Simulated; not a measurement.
Runs of the program on Lu. Symmetry: P6_3/mmc, No. 194, hexagonal system. Conventional cell: a = 3.503 Å, b = 3.503 Å, c = 5.551 Å, α = 90.00°, β = 90.00°, γ = 120.00°. Around Lu (site symmetry -6m2) lie 12 Lu at 3.43 to 3.50 Å.

```tsv
level	pressure (GPa)
PBEsol	-3.0
r2SCAN	-0.6
PBE	-0.5
LDA	(a)
```

Alike in all rows: task band structure; potentials or basis all-electron LAPW, scalar-relativistic; no spin polarisation; cell as given; k mesh 9 × 9 × 5; cutoff (eV) 173; smearing fermi-dirac 0.05 eV; basis error allowed 0.001 eV/atom.

Question: Fill in the values left out.

Answer: (a) -5.6.

Run times: 4 timed runs behind this (inputs of 2 atoms) needed 17 to 20 s of wall time each, on one thread of Arm Neoverse V2. The hosts were shared, so the times are rough. The program was a development build.
